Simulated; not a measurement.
# Bands of TiAu

```yaml
crystal:
  lattice:
    - [3.32226, 0.00000, 0.00000]
    - [0.00000, 3.32226, 0.00000]
    - [0.00000, 0.00000, 6.10292]
  atoms:
    - { symbol: Ti, position: [0.00000, 0.50000, 0.86450] }
    - { symbol: Ti, position: [0.50000, 0.00000, 0.13550] }
    - { symbol: Au, position: [0.00000, 0.50000, 0.36034] }
    - { symbol: Au, position: [0.50000, 0.00000, 0.63966] }
```

Atom numbers follow the list: Ti1, Ti2, Au3, Au4.

Conventional cell: a = 3.322 Å, b = 3.322 Å, c = 6.103 Å, α = 90.00°, β = 90.00°, γ = 90.00°. Ti (atom 1) has 6 Au at 2.72 to 3.08 Å and 4 Ti at 2.87 Å as nearest neighbours. Au (atom 3) is surrounded by 6 Ti at 2.72 to 3.08 Å and 4 Au at 2.90 Å.

The cell is the one relaxed in the Materials Project (mp-998972), not relaxed further here; entries there can be hypothetical.

No spin–orbit coupling, which matters for the heavy atoms here.

Level of theory: DFT, PBE, all-electron LAPW, scalar-relativistic.

The runs use a Γ-centred 12×12×7 k mesh, Fermi–Dirac smearing of 0.08 eV, basis error target 0.5 meV/atom, no spin polarisation.

Points in fractions of the reciprocal vectors of this cell: Γ (0, 0, 0), X (0, 0.5, 0), M (0.5, 0.5, 0), Z (0, 0, 0.5), R (0, 0.5, 0.5), A (0.5, 0.5, 0.5). The path joins them by straight lines in the order Γ–X–M–Γ–Z–R–A–Z–X; legs that retrace an earlier one aren't tabulated. Energies are in eV from the Fermi level.

**Question.** Metal or insulator at this level of theory?

**Answer.** No gap opens: metallic or semimetallic.

**Question.** Tabulate bands 52 to 57, counted from the lowest band of the run, along the path.

**Answer.** 
```tsv
k (1/Å)	point	band 52	band 53	band 54	band 55	band 56	band 57
0.00	Γ	-3.70	-2.14	-0.91	0.50	0.50	1.31
0.24		-3.72	-1.84	-0.86	0.59	0.67	1.21
0.47		-3.05	-1.16	-0.78	0.67	0.82	0.99
0.71		-2.19	-1.12	-0.53	0.28	0.40	0.64
0.95	X	-2.75	-0.88	-0.88	0.22	0.22	0.58
1.18		-2.65	-0.89	-0.89	-0.06	-0.06	0.80
1.42		-2.54	-0.74	-0.74	-0.48	-0.48	1.18
1.65		-2.41	-0.90	-0.90	-0.37	-0.37	1.51
1.89	M	-2.11	-1.24	-1.24	-0.20	-0.20	1.66
2.23		-2.20	-0.79	-0.77	-0.50	0.01	1.15
2.56		-2.52	-0.89	-0.74	-0.07	0.51	0.62
2.89		-3.40	-1.62	-0.83	0.55	0.87	0.92
3.23	Γ	-3.70	-2.14	-0.91	0.50	0.50	1.31
3.36		-3.71	-1.97	-0.88	0.52	0.52	1.32
3.49		-3.73	-1.65	-0.81	0.56	0.56	1.33
3.61		-3.74	-1.42	-0.74	0.62	0.62	1.29
3.74	Z	-3.75	-1.34	-0.71	0.65	0.65	1.27
3.98		-3.75	-1.26	-0.73	0.68	0.72	0.78
4.22		-3.78	-1.04	-0.67	-0.37	0.48	0.76
4.45		-3.10	-1.58	-0.92	-0.49	0.51	0.81
4.69	R	-2.95	-1.75	-1.75	0.18	0.18	0.70
4.93		-2.68	-1.81	-1.81	-0.12	-0.12	0.98
5.16		-2.46	-1.66	-1.66	-0.50	-0.50	1.26
5.40		-2.43	-1.37	-1.37	-0.73	-0.73	1.42
5.63	A	-2.26	-1.37	-1.37	-0.82	-0.82	1.38
5.97		-2.55	-1.35	-0.78	-0.59	-0.52	1.37
6.30		-3.09	-0.88	-0.80	-0.44	0.50	1.12
6.64		-3.66	-1.13	-0.79	0.16	0.82	0.84
6.97	Z	-3.75	-1.34	-0.71	0.65	0.65	1.27
7.24		-3.74	-1.32	-0.75	0.65	0.67	0.87
7.51		-3.54	-1.16	-0.74	0.21	0.67	0.81
7.78		-2.25	-1.30	-0.57	0.13	0.50	0.60
8.05	X	-2.75	-0.88	-0.88	0.22	0.22	0.58
```

Run time: the run behind this (4 atoms in its input) needed 5 min of wall time on one thread (processor not recorded). Command: `dft run input.yaml --threads 1 --pin off --max-ram 3072MiB --backend cpu --events-out ev --progress --plain --runs-dir out`. The program was a development build.
